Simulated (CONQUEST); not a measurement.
# Ta2C under changes of volume

One of the cells (13.774 Å³/atom); the others are scaled copies at fixed shape and fractional positions:

```
CELL_PARAMETERS angstrom
3.10590 0.00000 0.00000
0.00000 4.94640 0.00000
0.00000 0.00000 5.37958
ATOMIC_POSITIONS crystal
Ta 0.00000 0.74799 0.33333
Ta 0.50000 0.74799 0.83333
Ta 0.00000 0.25201 0.66667
Ta 0.50000 0.25201 0.16667
C 0.00000 0.00000 0.00000
C 0.50000 0.00000 0.50000
```

| Quantity | Value |
| --- | --- |
| Program | CONQUEST 1.3 |
| Functional | PBE |
| Potentials or basis | PseudoDojo NC PBE, DZP, grid of 32 × 48 × 60 points |
| k mesh | 9 × 6 × 5 |
| Occupations | fermi-dirac, width 0.05 eV |
| Spin | no spin polarisation |

| volume (Å³/atom) | energy over the lowest point (meV/atom) | pressure (GPa) | largest force (eV/Å) |
| --- | --- | --- | --- |
| 12.948 | 88.31 | 27.2 | 1.250 |
| 13.223 | 48.59 | 19.4 | 1.007 |
| 13.499 | 21.47 | 12.5 | 0.780 |
| 13.774 | 5.60 | 6.1 | 0.568 |
| 14.050 | 0.00 | 0.5 | 0.388 |
| 14.325 | ? | ? | ? |
| 14.601 | 15.73 | -9.5 | 0.033 |

Question: What does the run at 14.325 Å³/atom give?

Answer: Energy over the lowest point 3.58 meV/atom; pressure -4.6 GPa; largest force 0.213 eV/Å.

Worked out: A Birch-Murnaghan fit of order 3 (a polynomial in V^(-2/3)) to the other rows has its minimum at 14.07 Å³/atom with B0 = V·E''(V) = 272 GPa and B' = 4.2 at fixed shape and positions, which overstates the stiffness. It gives 3.67 meV/atom at 14.325 Å³/atom, against the run's 3.58, and -dE/dV = -4.6 GPa, against -4.6.

Energies are extrapolated to zero smearing.

Caveats: the basis of atomic orbitals isn't converged, which shifts pressures, moduli and gaps; forces of over 1 eV/Å show positions far from the minimum, so gaps and moduli don't describe the material at rest (some runs).

Cost: 7 timed runs behind this (PBE equation of state) took 3.2 to 3.4 min of wall time each (median 3.3 min), on one thread of AMD EPYC 7B13 (Zen 3). Launch command: `OMP_NUM_THREADS=1 Conquest`. The hosts were shared with other jobs, which can slow a run.
